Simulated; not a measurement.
A plane-wave DFT run (scalar-relativistic PAW potentials unless the input names others): input and command.

```yaml
crystal:
  lattice:
    - [4.24669932, 0.0, 0.0]
    - [0.0, 4.24669932, 0.0]
    - [0.0, 0.0, 4.24669932]
  atoms:
    - { symbol: Cu, position: [0.25, 0.25, 0.75] }
    - { symbol: Cu, position: [0.75, 0.25, 0.25] }
    - { symbol: Cu, position: [0.25, 0.75, 0.25] }
    - { symbol: Cu, position: [0.75, 0.75, 0.75] }
    - { symbol: O, position: [0.5, 0.5, 0.5] }
    - { symbol: O, position: [0.0, 0.0, 0.0] }
basis:
  ecutwfc: 500
kpoints:
  mp_grid: { grid: [6, 6, 6] }
hamiltonian:
  xc: r2scan
scf:
  occupations: { method: gaussian, width: 0.02 }
  max_iter: 100
output:
  forces: true
  eigenvalues: true
  stress: true
relax:
  adjacent_minimum: "off"
  f_tol: 0.005
  max_steps: 80
  cell: { stress_tol: 0.05 }
magnetization:
  spin_polarized: 2.5
```

```bash
dft run input.yaml --threads 8 --pin off --max-ram 20480MiB --backend cpu --events-out ev --progress --plain --runs-dir out
```

Question: Will this input run?

Answer: The program refuses it, because of a value of the wrong type (magnetization.spin_polarized: not typed → 2.5). Without that key it is accepted.

Abridged log:
```
Error: YAML parse error: error: line 32 column 19: invalid boolean (strict mode expects true/false)
  --> <input>:32:19
   |
30 |   cell: { stress_tol: 0.05 }
31 | magnetization:
32 |   spin_polarized: 2.5
   |                   ^ invalid boolean (strict mode expects true/false)
```